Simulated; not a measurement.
# ScCuO2: from the start to rest

Wanted: the geometry at rest of ScCuO2 (a database entry, slightly rescaled), relaxing cell and atoms, and its electronic structure there.

The COD cell was measured well above room temperature, so it is larger than a cold one.

Method: DFT, r2SCAN, collinear spin, plane waves, PAW.

## 1. The system as given

Symmetry: P6_3/mmc, No. 194, hexagonal system. The conventional cell has a = 3.206 Å, b = 3.206 Å, c = 11.329 Å, α = 90.00°, β = 90.00°, γ = 120.00°. Cu (site symmetry -6m2) has 2 O at 1.82 Å as nearest neighbours. Sc (site symmetry -3m) has 6 O at 2.11 Å as nearest neighbours. Around O (site symmetry 3m) lie 1 Cu at 1.82 Å and 3 Sc at 2.11 Å.

As a file:

```
Cu Sc O
1.0
     3.20644    0.00000    0.00000
    -1.60322    2.77685    0.00000
     0.00000    0.00000   11.32944
Cu Sc O
2 2 4
Direct
  0.33330 0.66670 0.25000
  0.66660 0.33330 0.75000
  0.00000 0.00000 0.00000
  0.00000 0.00000 0.50000
  0.33330 0.66670 0.08976
  0.66660 0.33330 0.58976
  0.33330 0.66670 0.41024
  0.66670 0.33340 0.91024
```

It starts from an earlier solution of the starting cell (checkpoint.read).

## 2. The relaxation

File input.yaml:

```yaml
crystal:
  lattice:
    - [3.20643584, 0.0, 0.0]
    - [-1.60321792, 2.77685381, 0.0]
    - [0.0, 0.0, 11.32943972]
  atoms:
    - { symbol: Cu, position: [0.3333, 0.6667, 0.25] }
    - { symbol: Cu, position: [0.6666, 0.3333, 0.75] }
    - { symbol: Sc, position: [0.0, 0.0, 0.0] }
    - { symbol: Sc, position: [0.0, 0.0, 0.5] }
    - { symbol: O, position: [0.3333, 0.6667, 0.08976] }
    - { symbol: O, position: [0.6666, 0.3333, 0.58976] }
    - { symbol: O, position: [0.3333, 0.6667, 0.41024] }
    - { symbol: O, position: [0.6667, 0.3334, 0.91024] }
kpoints:
  mp_grid: { grid: [8, 8, 2], shift: [0, 0, 0] }
magnetization:
  spin_polarized: true
scf:
  occupations: { method: cold, width: 0.1851 }
  lower_state_search: "off"
hamiltonian:
  pseudopotentials: { kind: paw }
  xc: r2scan
basis:
  ecutwfc: 500
  fft_grid_basis: typed
relax:
  max_steps: 60
  cell: { p_target: 0.0 }
output:
  forces: true
  stress: true
  eigenvalues: true
  bader: true
  populations: true
  elf: true
  write_potential: true
  volumetric_format: npy
  dos:
    e_range: [-12, 8]
    de: 0.05
    projected: { site_lists: { Cu: [Cu], O: [O], Sc: [Sc] } }
  write_density: true
checkpoint:
  read: saved_state
```

The run is started by

```bash
dft run input.yaml --threads 2 --pin off --max-ram 4096MiB --backend cpu --events-out ev --progress --plain --runs-dir out
```

The log of the run, shortened:

```text
Warning: RAYON_NUM_THREADS=2 ignored (pool sized by the plan → 2); use --threads N
band count auto-derived: 52 (N_el = 84.0; filled up to band 42; 51 by the electrons, moments and atoms)
[...]
Pseudopotentials: kind: paw
Pseudopotential: Cu, paw, valence charge 19, recommended cutoff 500 eV (meta_gga), Cu.paw
Pseudopotential: Sc, paw, valence charge 11, recommended cutoff 500 eV (meta_gga), Sc.paw
Pseudopotential: O, paw, valence charge 6, recommended cutoff 500 eV (meta_gga), O.paw
Functional definition: r2SCAN
[...]
Crystal: 8 atoms, lattice volume = 100.875 Å³
Basis set: ecut = 500 eV, 2543 PW (Γ), exchange–correlation on 96×96×360 points (64 copies of the dense FFT grid, shifted against one another)
Bands: 52, of which v1, the nominal top of the filled ones, is band 42 counted from 1 (41 counted from 0)
Symmetry: 1 space group operations
Space group: P1 (ITA 1), of the structure as read, at distance tolerance 4.7e-5 Å
k-points: 68 of 128 (time reversal used)
[...]
SCF iter   1: F=—  HF=-19828.187211 eV  |F-HF|=—  |Δ(HF+E_count)|=         —  Δρ=3.96e-3 (↑3.96e-3 ↓3.96e-3)  dr2=3.93e-3  dr2_τ=1.06e-3  dr2_m=0.00e0  M=0.000 μB ∫|m|=0.000 μB  β_m=0.30  ethr=4.88e-6  ⟨swp⟩=2.0  Hψ=17297  notcnv=0
[...]
spin=Collinear: Resta preconditioning applied to the charge; magnetization (m = ρ↑ − ρ↓) channel mixes plain (no charge-response kernel on spin).
[...]
relax step   1: F+E_penalty+E_count = -19828.36045702 eV  Δ(F+E_penalty+E_count) = +0.000e0 eV  max|allowed force component| = 4.688e-2 eV/Å  Δτ_max = 0.0000 Å  P = +1.215 GPa  Ω = 100.875 Å³  (8 SCF iters, dr2 threshold 1.00e-7 eV, accepted)
[...]
relax step   2: F+E_penalty+E_count = -19828.36270935 eV  Δ(F+E_penalty+E_count) = -2.252e-3 eV  max|allowed force component| = 2.871e-2 eV/Å  Δτ_max = 0.0025 Å  P = +0.312 GPa  Ω = 101.544 Å³  energy of the carried Pulay correction = -4.708e-4 eV  (7 SCF iters, dr2 threshold 8.00e-7 eV, accepted)
[...]
relax step   3: F+E_penalty+E_count = -19828.36300618 eV  Δ(F+E_penalty+E_count) = -2.968e-4 eV  max|allowed force component| = 2.240e-2 eV/Å  Δτ_max = 0.0005 Å  P = +0.025 GPa  Ω = 101.686 Å³  energy of the carried Pulay correction = -5.700e-4 eV  (5 SCF iters, dr2 threshold 8.00e-7 eV, accepted)
[...]
spin=Collinear: Resta preconditioning applied to the charge; magnetization (m = ρ↑ − ρ↓) channel mixes plain (no charge-response kernel on spin).
SCF iter   2: F=—  HF=-19828.363050 eV  |F-HF|=—  |Δ(HF+E_count)|=   1.28e-5  S|Δr|=    0.00e0  Δρ=2.74e-5 (↑2.74e-5 ↓2.74e-5)  dr2=1.52e-6  dr2_τ=3.54e-8  dr2_m=0.00e0  M=0.000 μB ∫|m|=0.000 μB  β_m=0.42  ethr=8.61e-9  ⟨swp⟩=2.0  Hψ=6256  notcnv=0
```

## 3. The log goes on

Output, continued:

```text
SCF iter   3: F=—  HF=-19828.363050 eV  |F-HF|=—  |Δ(HF+E_count)|=   1.22e-7  S|Δr|=    0.00e0  Δρ=1.46e-5 (↑1.46e-5 ↓1.46e-5)  dr2=3.94e-7  dr2_τ=4.96e-9  dr2_m=0.00e0  M=0.000 μB ∫|m|=0.000 μB  β_m=0.46  ethr=1.81e-9  ⟨swp⟩=2.0  Hψ=4805  notcnv=0
SCF iter   4: F=—  HF=-19828.363050 eV  |F-HF|=—  |Δ(HF+E_count)|=   2.06e-8  S|Δr|=    0.00e0  Δρ=5.45e-6 (↑5.45e-6 ↓5.45e-6)  dr2=8.20e-8  dr2_τ=2.03e-9  dr2_m=0.00e0  M=0.000 μB ∫|m|=0.000 μB  β_m=0.48  ethr=4.69e-10  ⟨swp⟩=2.0  Hψ=6256  notcnv=0
SCF iter   5: F=-19828.363050 eV  HF=-19828.363050 eV  |F-HF|=6.01e-9  |Δ(HF+E_count)|=   1.55e-8  S|Δr|=    0.00e0  Δρ=2.30e-6 (↑2.30e-6 ↓2.30e-6)  dr2=1.60e-8  dr2_τ=3.98e-10  dr2_m=0.00e0  M=0.000 μB ∫|m|=0.000 μB  ethr=9.20e-11  ⟨swp⟩=6.5  Hψ=17137  notcnv=0
SCF 4 converged in 5 iterations: F = -19828.363050 eV  dr2 = 1.60e-8
relax step   4: F+E_penalty+E_count = -19828.36304985 eV  Δ(F+E_penalty+E_count) = -4.366e-5 eV  max|allowed force component| = 8.425e-4 eV/Å  Δτ_max = 0.0005 Å  P = -0.006 GPa  Ω = 101.694 Å³  energy of the carried Pulay correction = -5.756e-4 eV  (5 SCF iters, dr2 threshold 7.73e-8 eV, accepted)
Initial wavefunctions: pseudopotential atomic-orbital guess (no wavefunctions were taken with the density)
iter 1 solved again at ethr=4.06e-8 eV; its pass at ethr=3.10e-3 eV (dr2=3.41e-5 eV) is discarded
SCF iter   1: F=—  HF=-19828.363513 eV  |F-HF|=—  |Δ(HF+E_count)|=         —  Δρ=5.42e-5 (↑5.42e-5 ↓5.42e-5)  dr2=3.15e-7  dr2_τ=8.83e-8  dr2_m=0.00e0  M=0.000 μB ∫|m|=0.000 μB  β_m=0.30  ethr=4.06e-8  ⟨swp⟩=3.1  Hψ=20974  notcnv=0
preconditioner: auto → Resta (q_TF=auto, 2.643 Å⁻¹)  ε∞=5.3  [insulator: Δε(μ)=2.578 eV  Ē_g=14.215 eV  σ=0.185 eV  W_gap=1.00  n_scr=38 (ndim 8)  ℏωp=29.5 eV  f_vac=0.017  D(μ)=0.00/eV (n_scr^D=0)  ε∞_Penn≈5.3]
spin=Collinear: Resta preconditioning applied to the charge; magnetization (m = ρ↑ − ρ↓) channel mixes plain (no charge-response kernel on spin).
SCF iter   2: F=—  HF=-19828.363567 eV  |F-HF|=—  |Δ(HF+E_count)|=   5.40e-5  S|Δr|=    0.00e0  Δρ=3.84e-5 (↑3.84e-5 ↓3.84e-5)  dr2=1.97e-7  dr2_τ=6.71e-7  dr2_m=0.00e0  M=0.000 μB ∫|m|=0.000 μB  β_m=0.65  ethr=3.76e-10  ⟨swp⟩=2.0  Hψ=5541  notcnv=0
SCF iter   3: F=—  HF=-19828.363608 eV  |F-HF|=—  |Δ(HF+E_count)|=   4.11e-5  S|Δr|=    0.00e0  Δρ=9.10e-6 (↑9.10e-6 ↓9.10e-6)  dr2=1.90e-7  dr2_τ=3.96e-9  dr2_m=0.00e0  M=0.000 μB ∫|m|=0.000 μB  β_m=0.47  ethr=2.35e-10  ⟨swp⟩=2.0  Hψ=6325  notcnv=0
SCF iter   4: F=—  HF=-19828.363608 eV  |F-HF|=—  |Δ(HF+E_count)|=   1.66e-7  S|Δr|=    0.00e0  Δρ=1.19e-6 (↑1.19e-6 ↓1.19e-6)  dr2=3.81e-9  dr2_τ=1.74e-10  dr2_m=0.00e0  M=0.000 μB ∫|m|=0.000 μB  β_m=0.56  ethr=2.27e-10  ⟨swp⟩=2.0  Hψ=4298  notcnv=0
SCF iter   5: F=—  HF=-19828.363608 eV  |F-HF|=—  |Δ(HF+E_count)|=   5.21e-9  S|Δr|=    0.00e0  Δρ=7.91e-7 (↑7.91e-7 ↓7.91e-7)  dr2=1.83e-9  dr2_τ=5.97e-11  dr2_m=0.00e0  M=0.000 μB ∫|m|=0.000 μB  β_m=0.78  ethr=4.54e-12  ⟨swp⟩=2.0  Hψ=4981  notcnv=0
SCF iter   6: F=—  HF=-19828.363608 eV  |F-HF|=—  |Δ(HF+E_count)|=   3.51e-9  S|Δr|=    0.00e0  Δρ=4.02e-7 (↑4.02e-7 ↓4.02e-7)  dr2=3.52e-10  dr2_τ=3.62e-11  dr2_m=0.00e0  M=0.000 μB ∫|m|=0.000 μB  β_m=0.84  ethr=2.18e-12  ⟨swp⟩=2.0  Hψ=5032  notcnv=0
SCF iter   7: F=-19828.363608 eV  HF=-19828.363608 eV  |F-HF|=1.82e-11  |Δ(HF+E_count)|=   1.75e-9  S|Δr|=    0.00e0  Δρ=1.49e-7 (↑1.49e-7 ↓1.49e-7)  dr2=4.86e-11  dr2_τ=8.85e-13  dr2_m=0.00e0  M=0.000 μB ∫|m|=0.000 μB  ethr=1.00e-12  ⟨swp⟩=4.2  Hψ=15792  notcnv=0
SCF 5 converged in 7 iterations: F = -19828.363608 eV  dr2 = 4.86e-11
relax step   5: F+E_penalty+E_count = -19828.36360822 eV  Δ(F+E_penalty+E_count) = -5.584e-4 eV  max|allowed force component| = 7.934e-4 eV/Å  Δτ_max = 0.0000 Å  P = -0.006 GPa  Ω = 101.694 Å³  stress off target by 1.43e-2 GPa  SCF on the basis re-selected at this cell (its energy is not comparable with the rows above)  (7 SCF iters)
basis re-selected at this cell: Δ(F+E_penalty+E_count) = -5.584e-4 eV, ΔP = -0.000 GPa vs the last step (what re-selecting the basis moved, of the pressure what is left beyond the Pulay correction that the steps carried, after the strain that the cell walked since its last selection, with what the two solves' SCF thresholds leave and, on support functions, any second-order correction that the steps lacked; it is no measure of the basis error at this ecutwfc). This SCF's stress stands 1.43e-2 GPa from its target on what of the cell is left free (relax.cell.stress_tol is 5.00e-2 GPa) and its largest allowed force component is 7.93e-4 eV/Å (relax.f_tol is 1.00e-2 eV/Å): within both
SCF converged after 7 iterations
Stability not checked: this state was not tested for a lower state beside it, because cold or Methfessel-Paxton smearing, or corrected tetrahedra, fill the levels in a way that the test cannot read (fill_not_monotonic; see scf.lower_state_search)
Magnetization: 0.0000 μB (42.0000 up, 42.0000 down)
Absolute magnetization: 0.0000 μB (∫|ρ↑−ρ↓|)
Spin contamination: 0.0000 ħ² per cell (⟨S²⟩ above its minimum at these occupations)
Per-site moments (μB) at R_I (Å): [(0.0, 0.7512837738297473), (0.0, 0.7512839806125045), (0.0, 0.8732152986734267), (0.0, 0.8732154826820009), (0.0, 0.7512837738297473), (0.0, 0.7512839839874654), (0.0, 0.7512837789539029), (0.0, 0.7512839806125045)]
Free energy (F): -19828.363608 eV
Harris-Foulkes:  -19828.363608 eV  (|F-HF|=1.82e-11)
Internal energy: -19828.363608 eV  (E = F + TS)
E sigma→0 (E₀):  -19828.363608 eV
Fermi energy:    10.825835 eV
Step filling:    the computed levels leave a gap of 2.5776 eV = 13.9 smearing widths at the electron count; against every level under it full and every level over it empty, smearing changes F+E_penalty+E_count by -1.47e-23 meV and its σ→0 estimate by -2.98e-21 meV
--- Per-component energies (eV) ---
  E_band       = -1346.298048
  E_kinetic    = 1832.740376
  E_local      = -13215.933452  (includes V_loc(G=0)·N_el)
  E_nonlocal   = 1145.834244
  E_hartree    = 5584.140464
  E_xc         = -663.813938
  E_vxc        = -957.847353  (∫ρ·V_xc dr)
  E_paw        = -5929.834142  (= ΣΔE_a)
  E_vpaw       = -1382.854166  (= ΣTr[D̂ρ^β])
  E_aug_tail   = 0.004170  (compensation charges beyond the density's cutoff)
  E_vtau       = 63.477824  (kinetic-family band-sum trace: ∫τ·v_τ [+ j·A + Jᵃ·Aᵃ] dr)
  E_ewald      = -8580.294368
  E_core_change = -1.206963  (= ΣΔE_core)
  E_smearing   = 0.000000  (= −TS)
  E_closure    = -0.000000  (closes the sum)
  Σ components = -19828.363608   (vs F -19828.363608, Δ=0.00e0)
--- Forces (eV/Å), atoms counted from 1 ---
  atom   1  Cu    -0.00001680     0.00001072     0.00000017
  atom   2  Cu     0.00001942     0.00003204    -0.00000012
  atom   3  Sc    -0.00023669     0.00042351    -0.00000444
  atom   4  Sc    -0.00048028     0.00000158     0.00000445
  atom   5  O      0.00017089    -0.00018883    -0.00079340
  atom   6  O      0.00023198     0.00003384    -0.00078789
  atom   7  O      0.00025441    -0.00004315     0.00079328
  atom   8  O      0.00005627    -0.00026949     0.00078796
  max |Σ_I F_I| component: 7.92e-7 eV/Å
--- Stress (GPa, compression-positive) ---
       -0.014065      -0.000151      -0.000024
       -0.000151      -0.014183      -0.000041
       -0.000024      -0.000041       0.010666
  P = ⅓ Tr σ = -0.0059 GPa (-0.059 kbar)
--- Band table (eV; the first three rows and the last of 136) ---
  k-point 0 ↑: bands = ["-105.6276", "-105.6276", "-61.6381", "-61.6381", "-61.3896", "-61.3896", "-61.3895", "-61.3895", "-41.4244", "-41.4243", "-19.2527", "-19.2499", "-18.8610", "-18.8610", "-18.8610", "-18.8610", "-10.5084", "-10.3346", "-9.4376", "-9.2177", "2.5644", "3.8265", "4.2948", "4.6562", "4.6562", "4.9021", "4.9021", "6.0181", "6.2602", "6.2602", "6.5865", "6.6605", "7.0010", "7.0010", "8.0114", "8.0114", "8.0157", "8.0157", "8.3862", "8.3862", "9.0205", "9.0205", "12.2586", "13.0789", "13.0789", "13.0919", "13.0919", "13.5895", "13.7240", "13.9974", "15.8533", "16.0829"]
  k-point 1 ↑: bands = ["-105.6276", "-105.6276", "-61.6381", "-61.6381", "-61.3896", "-61.3896", "-61.3895", "-61.3895", "-41.4244", "-41.4244", "-19.2513", "-19.2513", "-18.8610", "-18.8610", "-18.8610", "-18.8610", "-10.4299", "-10.4299", "-9.3195", "-9.3195", "2.9679", "2.9679", "4.7635", "4.7635", "4.7635", "4.7635", "5.3621", "5.3621", "6.6028", "6.6028", "6.6028", "6.6028", "6.6274", "6.6274", "8.0135", "8.0135", "8.0135", "8.0135", "8.7454", "8.7454", "8.7454", "8.7454", "12.9058", "12.9058", "13.0860", "13.0860", "13.0860", "13.0860", "13.7834", "13.7834", "16.1767", "16.1767"]
  k-point 2 ↑: bands = ["-105.6276", "-105.6276", "-61.6380", "-61.6380", "-61.3901", "-61.3901", "-61.3897", "-61.3897", "-41.4153", "-41.4153", "-19.2262", "-19.2238", "-18.9622", "-18.9618", "-18.8766", "-18.8766", "-10.3579", "-10.1823", "-9.5010", "-9.2873", "2.7310", "3.8709", "3.9816", "4.4306", "4.7347", "4.9960", "5.3937", "5.8858", "6.1578", "6.1578", "6.2618", "6.8452", "6.9117", "7.1638", "7.9869", "7.9918", "8.0758", "8.0784", "8.4050", "8.4192", "8.8911", "8.9606", "12.4542", "12.8504", "13.0440", "13.2875", "13.3101", "13.6189", "13.6728", "13.9808", "15.6865", "16.0485"]
  k-point 67 ↓: bands = ["-105.6274", "-105.6274", "-61.6377", "-61.6377", "-61.3935", "-61.3935", "-61.3906", "-61.3906", "-41.3624", "-41.3624", "-19.5090", "-19.5090", "-19.0565", "-19.0565", "-18.9665", "-18.9665", "-9.9293", "-9.9293", "-9.2640", "-9.2640", "3.3545", "3.3545", "4.2426", "4.2426", "4.8871", "4.8871", "5.2018", "5.2019", "5.7702", "5.7703", "6.0276", "6.0277", "7.5324", "7.5324", "8.4486", "8.4486", "8.5147", "8.5147", "8.6620", "8.6620", "9.3523", "9.3524", "12.2356", "12.2356", "13.3644", "13.3644", "14.1863", "14.1863", "14.2340", "14.2340", "15.3268", "15.3269"]
--- Relaxed structure (4 steps of the walk, 4 accepted, 1 SCFs on fresh bases) ---
  F+E_penalty+E_count = -19828.36360822 eV   max|allowed force component| = 7.934e-4 eV/Å   (the final SCF, on the basis selected at the relaxed cell)
  cell:  # Å, volume = 101.6937 Å³
    - [3.2164134702351794, 1.8265718808096518e-6, 1.2311061397443329e-5]
    - [-1.6082051532605561, 2.7854967202025787, 1.2035863966511342e-5]
    - [4.3499210634931383e-5, 7.422007904783684e-5, 11.350610661720745]
  atoms:
    - { symbol: Cu, position: [0.3333068425467968, 0.666680911591423, 0.2499999992456181] }
    - { symbol: Cu, position: [0.6666362371720396, 0.3333448787000506, 0.7500000006485112] }
    - { symbol: Sc, position: [-2.037469467292815e-5, 2.616251377329055e-6, 3.5034650061475934e-8] }
    - { symbol: Sc, position: [-1.438242121473806e-5, 8.613182754382891e-6, 0.49999996500086863] }
    - { symbol: O, position: [0.3333063839964101, 0.6666834489966057, 0.08954220085768197] }
    - { symbol: O, position: [0.6666271069129712, 0.3333357830464524, 0.5895421574378121] }
    - { symbol: O, position: [0.3333044618806569, 0.6666814415587372, 0.4104577987277662] }
    - { symbol: O, position: [0.6666537246070129, 0.33336230667259903, 0.9104578430470912] }
--- Löwdin populations: 8 sites ---
  site symbol       q [e]    m [muB]
     0     Cu     18.3855     0.0000
     1     Cu     18.3855     0.0000
     2     Sc      9.7908     0.0000
     3     Sc      9.7908     0.0000
     4      O      6.8426     0.0000
     5      O      6.8426     0.0000
     6      O      6.8426     0.0000
     7      O      6.8426     0.0000
  spilling = 0.003300 (of n_electrons = 84.000000)
--- Bader charges: 8 sites ---
  site symbol  charge [e]  shift [e]    m [muB]
     0     Cu      0.5827     0.0055     0.0000
     1     Cu      0.5827     0.0055     0.0000
     2     Sc      2.0948     0.0008     0.0000
     3     Sc      2.0948     0.0008     0.0000
     4      O     -1.3387     0.0032     0.0000
     5      O     -1.3387     0.0032     0.0000
     6      O     -1.3387     0.0032     0.0000
     7      O     -1.3387     0.0032     0.0000
  estimated error of the sums over rays = 3.5e-4 e
```

Run time: 2.3 min. Hardware: 2 threads of Intel Xeon 6975P-C (Granite Rapids), shared host; peak memory 1 GiB.

Relaxation path:

```
step  energy from step 1 (eV/cell)  largest force component (eV/Å)  pressure (GPa)  volume (Å³)
   1                        0.0000                          0.0469            1.21       100.88
   2                       -0.0023                          0.0287            0.31       101.54
   3                       -0.0025                          0.0224            0.02       101.69
   4                       -0.0026                          0.0008           -0.01       101.69
   5                       -0.0032                          0.0008           -0.01       101.69
```

Step 1 is the start. Step 5 repeats the geometry before on a plane-wave basis chosen anew for that cell, so the energy can jump there without any move; the table keeps such jumps.

| input's cell | before | after | change |
| --- | --- | --- | --- |
| a (Å) | 3.206 | 3.216 | +0.3 % |
| b (Å) | 3.206 | 3.216 | +0.3 % |
| c (Å) | 11.329 | 11.351 | +0.2 % |
| volume (Å³/atom) | 12.61 | 12.71 | +0.8 % |

## 4. Total and projected density of states

Counts of states in windows (eV from the Fermi level; tetrahedra), total and projected:

```
from    to  total  Cu d   O p  Sc d
-6.0  -5.5   5.06  0.54  3.75  0.62
-5.5  -5.0   3.53  0.39  2.77  0.23
-5.0  -4.5   4.76  0.58  3.85  0.15
-4.5  -4.0   0.92  0.13  0.71  0.03
-4.0  -3.5   0.46  0.22  0.12  0.01
-3.5  -3.0   2.71  2.30  0.12  0.04
-3.0  -2.5   4.86  4.62  0.09  0.02
-2.5  -2.0   9.12  7.45  1.25  0.25
-2.0  -1.5   2.33  1.67  0.37  0.05
-1.5  -1.0   0.50  0.36  0.06  0.01
-1.0  -0.5   0.00  0.00  0.00  0.00
-0.5   0.0   0.00  0.00  0.00  0.00
 0.0   0.5   0.00  0.00  0.00  0.00
 0.5   1.0   0.00  0.00  0.00  0.00
 1.0   1.5   0.32  0.01  0.02  0.17
 1.5   2.0   3.01  0.21  0.25  1.59
 2.0   2.5   2.56  0.12  0.22  1.61
```

On the mesh the valence top lies at -1.43 eV and the conduction bottom at 1.15 eV on this scale.

## 5. Charges

Gathered by element (positive charge: electrons given up): Löwdin charges also hold the electrons that the projection spills.

```
element  atoms  Bader charge (e)  Bader volume (Å³)  Löwdin charge (e)
     Cu      2             +0.58               16.3              +0.62
     Sc      2             +2.09                8.4              +1.21
      O      4             -1.34               13.1              -0.84
```

Löwdin charges rest on a small set of atomic orbitals that misses 0.3 % of the electrons, so they need not add up to the cell's charge and can differ from Bader's even in sign.

## 6. Maps of the fields

Maps in the plane spanned by a and b at height 0.250 along c (axes of the input's cell), one cell: a runs left to right (10 points from zero), b bottom to top (10 points), 120° apart. Inside the augmentation spheres the fields are the smooth ones.

Valence density. Ten steps from '0' (0.06 e/Å³) to '9' (50.20 e/Å³), finer at the low end (step k begins (100^(k/10) - 1)/99 of the way up):
```
0002332000
0026762000
0269962000
0379830000
1366310000
0222000000
0000000000
0000000000
0000000000
0000010000
```

ELF. Values, 10 rows by 10 columns:
```
0.12 0.18 0.19 0.21 0.24 0.24 0.21 0.19 0.18 0.12
0.17 0.19 0.22 0.36 0.56 0.36 0.22 0.19 0.17 0.11
0.18 0.21 0.36 0.86 0.86 0.36 0.21 0.18 0.13 0.13
0.19 0.24 0.56 0.86 0.56 0.24 0.19 0.16 0.10 0.16
0.20 0.24 0.36 0.36 0.24 0.20 0.18 0.11 0.11 0.18
0.19 0.21 0.22 0.21 0.19 0.18 0.12 0.09 0.12 0.18
0.18 0.19 0.19 0.18 0.16 0.11 0.09 0.09 0.11 0.16
0.17 0.18 0.17 0.13 0.10 0.11 0.12 0.11 0.10 0.13
0.12 0.12 0.11 0.13 0.16 0.18 0.18 0.16 0.13 0.11
0.11 0.12 0.17 0.18 0.19 0.20 0.19 0.18 0.17 0.12
```

Atoms within 0.2 Å of the plane, in fractions of a and b: Cu at (0.33, 0.67).

Scans along the contacts give these minima of the density:

```
contact  length (Å)  minimum at (fraction)  density (e/Å³)   ELF
 Cu1–O5       1.821   deep in a PAW sphere               –     –
 Sc3–O5       2.117                   0.50           0.481  0.15
```

```
fraction  Cu1–O5  Sc3–O5
     0.2    20.1     5.6
     0.3    5.52    2.77
     0.4    1.54   0.918
     0.5   0.858   0.481
     0.6    1.27   0.751
     0.7    2.58    1.76
     0.8    4.82    4.23
```

(Smooth valence density in e/Å³ at fractions of each contact.)

## 7. Outcome

| quantity | value |
| --- | --- |
| moves | 3 |
| energy gained | 0.3 meV/atom |
| largest move | 0.00 Å |
| space group (0.01 Å), before / after | P6_3/mmc / P6_3/mmc |
| cell | a = 3.216 Å, b = 3.216 Å, c = 11.351 Å, α = 90.00°, β = 90.00°, γ = 120.00° |
| volume | 12.71 Å³/atom (+0.8 %) |
| pressure at the end | -0.01 GPa |
| gap (mesh) | 2.58 eV, direct |
| Bader charges | Cu +0.58, Sc +2.09, O -1.34 e |
| moments | none |

What this shows: The volume grew by 0.8 %, and the atoms end where they began within the cell. There is a gap of 2.58 eV, direct at the points sampled; within 0.7 eV of the edges the states project mainly on Cu d (71 %) and O p (15 %) below and Sc d (51 %) and Cu s (14 %) above. A semilocal functional usually gives too small a gap. By Bader's partition Sc gives up most (+2.09 e) and O takes most (-1.34 e). No moment forms.

Limits of this run: an input typed no starting moments.
